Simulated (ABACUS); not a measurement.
BaBrF:

```xyz
6
Lattice="4.5080 0.0000 0.0000 0.0000 4.5080 0.0000 0.0000 0.0000 7.4410" Properties=species:S:1:pos:R:3 pbc="T T T"
Ba    0.0000    2.2540    6.0190
Ba    2.2540    0.0000    1.4220
Br    0.0000    2.2540    2.6066
Br    2.2540    0.0000    4.8344
F     2.2540    2.2540    0.0000
F     0.0000    0.0000    0.0000
```

Base run:

* Program: ABACUS 3.10.1
* Functional: PBEsol
* Potentials or basis: GBRV ultrasoft 1.5 PBEsol
* Cutoff: 544 eV
* Density cutoff: 4354 eV
* Basis: plane waves
* k mesh: 5 × 5 × 3
* Occupations: fermi-dirac, width 0.05 eV
* Spin: no spin polarisation

Its results: band gap on the k mesh 4.73 eV, direct; pressure -1.0 GPa; largest force 0.009 eV/Å.

Problem. The run is repeated on the same cell with these changes: functional from PBEsol to LDA; potentials or basis from GBRV ultrasoft 1.5 PBEsol to GBRV ultrasoft 1.5 LDA. What comes out?

Solution. Band gap on the k mesh 4.62 eV, direct; pressure -3.1 GPa; largest force 0.127 eV/Å.

Caveats: there are fewer bands than atomic start orbitals, so a level may be missed at k points of high symmetry; spin-orbit coupling is left out, which moves the levels of the heavy elements; an odd mesh through Γ misses points on the zone boundary, where band edges often lie.

Not every run made on this cell is shown here.

Wall times with 6 atoms in the input: PBEsol band structure, 2.7 min on 4 MPI ranks of AMD EPYC 9R45 (Zen 5); LDA band structure, 3.1 min on 4 MPI ranks of Intel Xeon 6975P-C (Granite Rapids). Launch command: `OMP_NUM_THREADS=1 mpirun -np 4 abacus > log`. Each time covers all that its run computed. The hosts were shared with other jobs.
